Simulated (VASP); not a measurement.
# HfTe2 in VASP: single point with PBE+D3(BJ)

Aim: the single point of HfTe2 with PBE+D3(BJ).

All numbers are computed with VASP 6.6.1; they aren't measurements. Logs are shortened: lines on timing, memory, paths and dates and some standing lists are left out, and cuts for length are marked.

## 1. The cell of the first run

The cell holds a slab with vacuum, 6 atoms: a = 3.903 Å, b = 3.903 Å, c = 24.685 Å, α = 90.00°, β = 90.00°, γ = 120.00°.

## 2. Single point, PBE+D3(BJ) (layers slid over each other)

The input, INCAR:

```
SYSTEM = HfTe2
ALGO = Normal
DIPOL = 0.5 0.5 0.397
EDIFF = 1E-6
ENCUT = 400
GGA = PE
GGA_COMPAT = .FALSE.
IDIPOL = 3
ISIF = 2
ISMEAR = 0
IVDW = 12
LASPH = .TRUE.
LCHARG = .FALSE.
LDIPOL = .TRUE.
LREAL = .FALSE.
LWAVE = .FALSE.
NBANDS = 31
NELM = 120
NELMDL = -8
PREC = Accurate
SIGMA = 0.1
```

The input, KPOINTS:

```
k-points
0
G
  9 9 1
  0 0 0
```

The input, POSCAR:

```
HfTe2
1.0
    3.9029809559      0.0000000000      0.0000000000
   -1.9514904779      3.3800806583      0.0000000000
    0.0000000000      0.0000000000     24.6851090997
Te Hf
4 2
Direct
    0.6666666667      0.3333333333      0.1822961358
    0.3333333333      0.6666666667      0.3278314273
    0.8333333333      1.0000000000      0.4667815930
    0.5000000000      1.3333333333      0.6123168846
    0.0000000000      0.0000000000      0.2550637815
    0.1666666667      0.6666666667      0.5395492388
```

Potentials or basis: VASP PAW PBE potentials, release 64 (Te, Hf_pv).

On the command line:

```console
> cat potpaw_PBE.64/Te/POTCAR potpaw_PBE.64/Hf_pv/POTCAR > POTCAR
> mpirun -np 1 vasp_std > vasp.out
```

OUTCAR:

```text
SYSTEM = HfTe2
   EDIFF = 1E-6
   ENCUT = 400
   GGA = PE
   ISIF = 2
   ISMEAR = 0
   IVDW = 12
   LASPH = .TRUE.
   LREAL = .FALSE.
   NELM = 120
   NELMDL = -8
   PREC = Accurate
 IVDW          = 12

 ion  position               nearest neighbor table
   1  0.667  0.333  0.182-   5 2.88   5 2.88   5 2.88
   2  0.333  0.667  0.328-   5 2.88   5 2.88   5 2.88
   3  0.833  0.000  0.467-   6 2.88   6 2.88   6 2.88
   4  0.500  0.333  0.612-   6 2.88   6 2.88   6 2.88
   5  0.000  0.000  0.255-   1 2.88   1 2.88   1 2.88   2 2.88   2 2.88   2 2.88
   6  0.167  0.667  0.540-   4 2.88   3 2.88   3 2.88   4 2.88   3 2.88   4 2.88

  LATTYP: Found a hexagonal cell.
 ALAT       =     3.9029809559
 C/A-ratio  =     6.3246808987

  Lattice vectors:

 A1 = (   3.9029809559,   0.0000000000,   0.0000000000)
 A2 = (  -1.9514904779,   3.3800806583,   0.0000000000)
 A3 = (   0.0000000000,   0.0000000000,  24.6851090997)

Analysis of symmetry for initial positions (statically):
=====================================================================
 Subroutine PRICEL returns:
 Original cell was already a primitive cell.

 Routine SETGRP: Setting up the symmetry group for a
 hexagonal supercell.

 Subroutine GETGRP returns: Found  2 space group operations
 (whereof  1 operations were pure point group operations)
 out of a pool of 24 trial point group operations.

The static configuration has the point symmetry C_1 .
 The point group associated with its full space group is S_2 .

Analysis of symmetry for dynamics (positions and initial velocities):
=====================================================================
 Subroutine PRICEL returns:
 Original cell was already a primitive cell.

 Routine SETGRP: Setting up the symmetry group for a
 hexagonal supercell.

 Subroutine GETGRP returns: Found  2 space group operations
 (whereof  1 operations were pure point group operations)
 out of a pool of 24 trial point group operations.

The dynamic configuration has the point symmetry C_1 .
 The point group associated with its full space group is S_2 .

 Subroutine INISYM returns: Found  2 space group operations
 (whereof  1 operations are pure point group operations),
 and found     1 'primitive' translations

----------------------------------------------------------------------------------------

                                     Primitive cell

  volume of cell :     325.6556

  direct lattice vectors                    reciprocal lattice vectors
     3.902980956  0.000000000  0.000000000     0.256214420  0.147925464  0.000000000
    -1.951490478  3.380080658  0.000000000     0.000000000  0.295850928  0.000000000
     0.000000000  0.000000000 24.685109100     0.000000000  0.000000000  0.040510252

  length of vectors
     3.902980956  3.902980956 24.685109100     0.295850928  0.295850928  0.040510252

  position of ions in fractional coordinates (direct lattice)
     0.666666667  0.333333333  0.182296136
     0.333333333  0.666666667  0.327831427
     0.833333333  0.000000000  0.466781593
     0.500000000  0.333333333  0.612316885
     0.000000000  0.000000000  0.255063781
     0.166666667  0.666666667  0.539549239

  ion indices of the primitive-cell ions
   primitive index   ion index
                 1           1
                 2           2
                 3           3
                 4           4
                 5           5
                 6           6

----------------------------------------------------------------------------------------

 KPOINTS: k-points

Automatic generation of k-mesh.
 Grid dimensions read from file:
 generate k-points for:    9    9    1

 Generating k-lattice:

  Cartesian coordinates                     Fractional coordinates (reciprocal lattice)
     0.028468269  0.016436163  0.000000000     0.111111111  0.000000000  0.000000000
     0.000000000  0.032872325  0.000000000     0.000000000  0.111111111  0.000000000
     0.000000000  0.000000000  0.040510252     0.000000000  0.000000000  1.000000000

  Length of vectors
     0.032872325  0.032872325  0.040510252

  Shift w.r.t. Gamma in fractional coordinates (k-lattice)
     0.000000000  0.000000000  0.000000000

 Subroutine IBZKPT returns following result:
 ===========================================

 Found     41 irreducible k-points:

 Following reciprocal coordinates:
            Coordinates               Weight
  0.000000  0.000000  0.000000      1.000000
  0.111111 -0.000000  0.000000      2.000000
  0.000000  0.111111  0.000000      2.000000
 -0.111111  0.111111  0.000000      2.000000
  0.222222 -0.000000  0.000000      2.000000
  0.000000  0.222222  0.000000      2.000000
[... 16 lines left out ...]
  0.333333  0.111111  0.000000      2.000000
 -0.111111  0.444444  0.000000      2.000000
 [... further k-points ...]
   k-points           NKPTS =     41   k-points in BZ     NKDIM =     41   number of bands    NBANDS=     31
   number of dos      NEDOS =    301   number of ions     NIONS =      6
   total plane-waves  NPLWV = 127008
   dimension x,y,z NGX =    28 NGY =   28 NGZ =  162
   dimension x,y,z NGXF=    56 NGYF=   56 NGZF=  324
   ions per type =               4   2
   NGX,Y,Z   is equivalent  to a cutoff of  11.93, 11.93, 10.91 a.u.
   NGXF,Y,Z  is equivalent  to a cutoff of  23.85, 23.85, 21.82 a.u.
 SYSTEM =  HfTe2
   PREC   = accura    normal or accurate (medium, high low for compatibility)
   ISTART =      0    job   : 0-new  1-cont  2-samecut
   ICHARG =      2    charge: 1-file 2-atom 10-const
   ISPIN  =      1    spin polarized calculation?
   LNONCOLLINEAR =      F non collinear calculations
   LSORBIT =      F    spin-orbit coupling
   LASPH  =      T    aspherical Exc in radial PAW
   ENCUT  =  400.0 eV  29.40 Ry    5.42 a.u.   6.36  6.36 40.26*2*pi/ulx,y,z
   NELM   =    120;   NELMIN=  2; NELMDL= -8     # of ELM steps
   EDIFF  = 0.1E-05   stopping-criterion for ELM
   LREAL  =      F    real-space projection
   EDIFFG = 0.1E-04   stopping-criterion for IOM
   NSW    =      0    number of steps for IOM
   IBRION =     -1    ionic relax: 0-MD 1-quasi-New 2-CG
   NFREE  =      0    steps in history (QN), initial steepest desc. (CG)
   ISIF   =      2    stress and relaxation
   ISYM   =      2    0-nonsym 1-usesym 2-fastsym
   POTIM  = 0.5000    time-step for ionic-motion
   TEBEG  =    0.0;   TEEND  =   0.0 temperature during run
   PSTRESS=    0.0 pullay stress
   NELECT =      44.0000    total number of electrons
   NUPDOWN=      -1.0000    fix difference up-down
   EMIN   =  10.00;   EMAX   =-10.00  energy-range for DOS
   EFERMI =   0.00;   METHOD = LEGACY
   ISMEAR =     0;   SIGMA  =   0.10  broadening in eV -4-tet -1-fermi 0-gaus
   EFERMI_NEDOS =   21; number of points for ismear=-14 and -15
   IALGO  =     38    algorithm
   IMIX   =      4    mixing-type and parameters
     AMIX     =   0.40;   BMIX     =  1.00
     AMIX_MAG =   1.60;   BMIX_MAG =  1.00
  volume/ion in A,a.u.               =      54.28       366.27
  Fermi-wavevector in a.u.,A,eV,Ry     =   0.840052  1.587468  9.601461  0.705687
  Thomas-Fermi vector in A             =   1.954371
   LORBIT       =      0    0 simple, 1 ext, 2 COOP (PROOUT), +10 PAW based schemes
   GGA     = PE    functional components
   LHFCALC =     F    Hartree Fock is set to
   AEXX    =    0.0000 exact exchange contribution
   IVDW    =    12    specifies the selected vdW correction
   LEPSILON=     F    determine dielectric tensor
   LRPA    =     F    only Hartree local field effects (RPA)
 non-spin polarized calculation
 Gauss-broadening in eV      SIGMA  =   0.10
  energy-cutoff  :      400.00
  volume of cell :      325.66
 maximum number of plane-waves:      5955
 NGX is ok and might be reduce to    28
   NGX = 13   NGY = 13   NGZ = 81

 dipolmoment           0.000000      0.000000      0.000144 electrons x Angstroem

 number of electron      44.0000002 magnetization

 dipolmoment           0.000000      0.000000     -0.000003 electrons x Angstroem

 Free energy of the ion-electron system (eV)
  ---------------------------------------------------
  ext. energy  EPLUGINS =         0.00000000
  ---------------------------------------------------
  free energy    TOTEN  =       -37.28912565 eV

  energy without entropy =      -37.27578138  energy(sigma->0) =      -37.28245352

 E-fermi :   0.8834     XC(G=0):  -5.7509

 val. band max:        0.8725854341   @ k =  -0.1111   0.1111   0.0000
 cond. band min:       0.9049510045   @ k =  -0.4444   0.4444   0.0000
 fundamental gap:      0.0323655704
 Fermi energy:         0.8834127131

 k-point     1 :       0.0000    0.0000    0.0000
  band No.  band energies     occupation
      1     -30.5657      2.00000
      2     -30.5657      2.00000
      3     -30.5636      2.00000
      4     -30.5636      2.00000
      5     -30.5603      2.00000
      6     -30.5603      2.00000
[... 23 lines left out ...]
     30       5.0140      0.00000
     31       5.1132      0.00000

 k-point     2 :       0.1111   -0.0000    0.0000
  band No.  band energies     occupation
      1     -30.5750      2.00000
      2     -30.5750      2.00000
      3     -30.5658      2.00000
      4     -30.5658      2.00000
      5     -30.5583      2.00000
      6     -30.5582      2.00000
[... 23 lines left out ...]
     30       4.5001      0.00000
     31       4.9257      0.00000

 k-point     3 :       0.0000    0.1111    0.0000
  band No.  band energies     occupation
      1     -30.5732      2.00000
      2     -30.5732      2.00000
      3     -30.5676      2.00000
      4     -30.5676      2.00000
      5     -30.5583      2.00000
      6     -30.5582      2.00000
[... 703 lines left out ...]
     30       4.5941      0.00000
     31       4.9968      0.00000

 k-point    24 :      -0.1111    0.4444    0.0000
  band No.  band energies     occupation
      1     -30.6319      2.00000
      2     -30.6319      2.00000
      3     -30.5872      2.00000
      4     -30.5872      2.00000
      5     -30.5441      2.00000
      6     -30.5441      2.00000
[... 23 lines left out ...]
     30       4.5944      0.00000
     31       5.0268      0.00000

 [... further k-points ...]

------------------------ aborting loop because EDIFF is reached ----------------------------------------

 vacuum level on the upper side and lower side of the slab       (xc-potential included)        -0.130        -0.131

 Edisp (eV)   -2.17044

 E8    (eV) :    -1.0743

  FORCE on cell =-STRESS in cart. coord.  units (eV):
  Direction    XX          YY          ZZ          XY          YZ          ZX
  --------------------------------------------------------------------------------------
  -------------------------------------------------------------------------------------
  Total      -0.34828    -0.33124    -0.74736     0.05105     0.13448     0.13805
  in kB      -1.71346    -1.62964    -3.67690     0.25115     0.66162     0.67917
  external pressure =       -2.34 kB  Pullay stress =        0.00 kB

 VOLUME and BASIS-vectors are now :
 -----------------------------------------------------------------------------
  energy-cutoff  :      400.00
  volume of cell :      325.66
      direct lattice vectors                 reciprocal lattice vectors
     3.902980956  0.000000000  0.000000000     0.256214420  0.147925464  0.000000000
    -1.951490478  3.380080658  0.000000000     0.000000000  0.295850928  0.000000000
     0.000000000  0.000000000 24.685109100     0.000000000  0.000000000  0.040510252

 POSITION                                       TOTAL-FORCE (eV/Angst)
 -----------------------------------------------------------------------------------
      1.95149      1.12669      4.50000        -0.011042     -0.002253      0.041249
     -0.00000      2.25339      8.09255        -0.031329     -0.022296     -0.041416
      3.25248      0.00000     11.52255         0.031329      0.022296      0.041416
      1.30099      1.12669     15.11511         0.011042      0.002253     -0.041249
      0.00000      0.00000      6.29628         0.012483     -0.004790      0.054512
     -0.65050      2.25339     13.31883        -0.012483      0.004790     -0.054512
 -----------------------------------------------------------------------------------
    total drift:                               -0.000004     -0.000008     -0.000055

  FREE ENERGIE OF THE ION-ELECTRON SYSTEM (eV)
  ---------------------------------------------------
  free  energy   TOTEN  =       -39.4595667981 eV

  energy  without entropy=      -39.4462225352  energy(sigma->0) =      -39.45289467

 vacuum level on the upper side and lower side of the slab         5.538         5.537
```

It took 9.6 min on 1 thread of Intel Xeon Platinum 8259CL at 2.50GHz (Skylake/Cascade Lake), shared host; peak memory 0.5 GiB.

Results:

```
Free energy                : -39.4596 eV
Largest force              : 0.057 eV/Å
Band gap on the k mesh     : zero (bands 22 and 23 overlap by 0.69 eV)
Dispersion energy per atom : -0.362 eV
```

Forces in eV/Å, atoms in the order of the input:
```
Te  -0.011 -0.002  0.041
Te  -0.031 -0.022 -0.041
Te   0.031  0.022  0.041
Te   0.011  0.002 -0.041
Hf   0.012 -0.005  0.055
Hf  -0.012  0.005 -0.055
```

Levels at points of the mesh, in eV from the Fermi level:
| k point | band 19 | band 20 | band 21 | band 22 | band 23 | band 24 | band 25 | band 26 |
| --- | --- | --- | --- | --- | --- | --- | --- | --- |
| (0.00, 0.00, 0.00) | 0.45 | 0.52 | 0.53 | 0.59 | 0.89 | 1.04 | 1.04 | 1.04 |

Caveat: the cell differs from its parent crystal (layers slid over each other); spin-orbit coupling is left out, which moves the levels of the heavy elements.

The gap in the log of VASP goes by the Fermi energy; the results here count the filled bands.